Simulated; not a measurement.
This script for a relaxation driven by ASE of MgH2, space group Fm-3m with the program's Python interface holds a mistake.

`ase_relax_mgh2.py`:
```python
"""ASE drives the relaxation of MgH2."""

from dataclasses import dataclass
import warnings

import dft as az
from ase import Atoms
from ase.calculators.calculator import Calculator, all_changes
from ase.filters import FrechetCellFilter
from ase.optimize import LBFGS
from ase.units import GPa
import numpy as np


@dataclass(frozen=True)
class Settings:
    xc: str = "PBEsol"
    cutoff: int = 320
    kmesh: tuple[int, ...] = (4, 4, 4)
    scf_tol: float = 1e-05
    max_scf: int = 150


settings = Settings()


class PlaneWaves(Calculator):
    implemented_properties = ["energy", "free_energy", "forces", "stress"]

    def calculate(self, atoms=None, properties=("energy",), system_changes=all_changes):
        super().calculate(atoms, properties, system_changes)
        bare = self.atoms.copy()
        bare.set_constraint()
        bare.set_momenta(None)
        job = (
            az.Crystal.from_ase(bare).calculation()
            .functional(settings.xc)
            .basis(settings.cutoff, density_ratio=8)
            .kpoints(*settings.kmesh)
            .occupations(az.OccupationsMethod.FIXED)
            .scf(tolerance=settings.scf_tol, max_iterations=settings.max_scf, algorithm="density_mixing")
            .forces()
            .stress()
        )
        report = job.run().report
        self.results["free_energy"] = report["lagrangian_ev"]
        self.results["energy"] = report.get("lagrangian_sigma0_ev", report["lagrangian_ev"])
        self.results["forces"] = np.array(report["forces_ev_ang"])
        s = -np.array(report["stress_gpa"]) * GPa  # ASE counts tension as positive
        self.results["stress"] = s[[0, 1, 2, 1, 0, 0], [0, 1, 2, 2, 2, 1]]

warnings.simplefilter("ignore")
atoms = Atoms(
    ["Mg", "H", "H"],
    cell=[(0.0, 2.38106717, 2.38106717), (2.38106717, 0.0, 2.38106717), (2.38106717, 2.38106717, 0.0)],
    scaled_positions=[
        (0.0, 0.0, 0.0),
        (0.75, 0.75, 0.75),
        (0.25, 0.25, 0.25),
    ],
    pbc=True,
)
atoms.calc = PlaneWaves()
before = atoms.get_potential_energy(), atoms.get_volume()
target = FrechetCellFilter(atoms)
optimiser = LBFGS(target, logfile=None)


def tell():
    fmax = np.linalg.norm(target.get_forces(), axis=1).max()
    print(f"step {optimiser.nsteps:2d}  E = {atoms.get_potential_energy():.5f} eV  fmax = {fmax:.4f}  V = {atoms.get_volume():.3f} A^3")


optimiser.attach(tell)
met = optimiser.run(fmax=0.02, steps=15)
print("threshold met:", bool(met), " energy gained:", round(before[0] - atoms.get_potential_energy(), 5), "eV")
print("cell lengths and angles:", np.round(atoms.cell.cellpar(), 3))
print(np.round(atoms.get_scaled_positions(), 4))
```

Output of `python ase_relax_mgh2.py`:
```text
step  0  E = -1943.55149 eV  fmax = 0.0431  V = 26.999 A^3
step  1  E = -1943.55168 eV  fmax = 0.0411  V = 26.982 A^3
step  2  E = -1943.55361 eV  fmax = 0.0008  V = 26.652 A^3
threshold met: True  energy gained: 0.00212 eV
cell lengths and angles: [ 3.353  3.353  3.353 60.    60.    60.   ]
[[0.   0.   0.  ]
 [0.75 0.75 0.75]
 [0.25 0.25 0.25]]
```

No error stopped it. What is wrong with the input all the same?

The fault: fixed occupations, though the bands overlap at this level of theory. The change:

```diff
--- before
+++ after
@@ -19,2 +19,4 @@
     kmesh: tuple[int, ...] = (4, 4, 4)
+    occupations: str = "fermi_dirac"
+    width_ev: float = 0.05
     scf_tol: float = 1e-05
@@ -39,3 +41,3 @@
             .kpoints(*settings.kmesh)
-            .occupations(az.OccupationsMethod.FIXED)
+            .occupations(settings.occupations, width=settings.width_ev)
             .scf(tolerance=settings.scf_tol, max_iterations=settings.max_scf, algorithm="density_mixing")
```

The mended script runs so:

Running `python ase_relax_mgh2.py` prints:
```text
step  0  E = -1943.60369 eV  fmax = 0.0704  V = 26.999 A^3
step  1  E = -1943.60410 eV  fmax = 0.0671  V = 26.972 A^3
step  2  E = -1943.60781 eV  fmax = 0.0015  V = 26.428 A^3
threshold met: True  energy gained: 0.00411 eV
cell lengths and angles: [ 3.343  3.343  3.343 60.    60.    60.   ]
[[0.   0.   0.  ]
 [0.75 0.75 0.75]
 [0.25 0.25 0.25]]
```

Notes:
- These settings explore the input space; cutoff and mesh may be short of convergence.
- The cutoff lies under the one recommended for these potentials.
- For a metal this mesh is far too coarse, so the numbers only illustrate the procedure.
- This cell is a computed structure, which may not be the phase found in nature.
- The script silences warnings, which a real study should read.
- Run time: 1.8 s on 1 thread of Arm Neoverse V2, on a shared host, peak memory 0.38 GiB.
